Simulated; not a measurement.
NbRu under changes of volume

One of the cells (15.210 Å³/atom); the others are scaled copies at fixed shape and fractional positions:

```xyz
2
Lattice="3.0000 0.0000 0.0000 0.0000 3.0000 0.0000 0.0000 0.0000 3.3800" Properties=species:S:1:pos:R:3 pbc="T T T"
Ru    1.5000    1.5000    1.6900
Nb    0.0000    0.0000    0.0000
```

* Program: an electronic-structure code
* Functional: PBE0
* Potentials or basis: built-in PAW
* Cutoff: 420 eV (not typed: the program's choice for these potentials)
* k mesh: 4 × 4 × 4
* Occupations: fermi-dirac, width 0.05 eV
* Spin: no spin polarisation

| volume (Å³/atom) | energy over the lowest point (meV/atom) | pressure (GPa) |
| --- | --- | --- |
| 14.297 | 86.63 | 25.3 |
| 14.602 | 45.93 | 17.7 |
| 14.906 | 18.83 | 11.0 |
| 15.210 | 3.91 | 4.9 |
| 15.514 | 0.00 | -0.6 |
| 15.818 | 6.04 | -5.5 |
| 16.123 | ? | ? |

What does the run at 16.123 Å³/atom give?

Energy over the lowest point 3.97 meV/atom; pressure -9.6 GPa.

The energies don't lie on one smooth curve, so no fit is given. The run at 16.123 Å³/atom lies farthest off, from a change of basis, grid or state.

Energies are extrapolated to zero smearing.

Caveats: all runs use coarse meshes; the PAW data sets come from PBE, with cores solved anew for the run's functional, which leaves a small shift of forces and pressure; the thresholds are loose for stress.

Cost: 7 timed runs behind this (PBE0 single point; inputs of 2 atoms) took 12 to 20 s of wall time each (median 14 s), on 2 threads of Intel Xeon at 2.7 GHz. Launch command: `dft run input.yaml --threads 2 --pin off --max-ram 5632MiB --backend cpu --events-out ev --progress --plain --runs-dir out`. The hosts were shared, and the program was a development build.
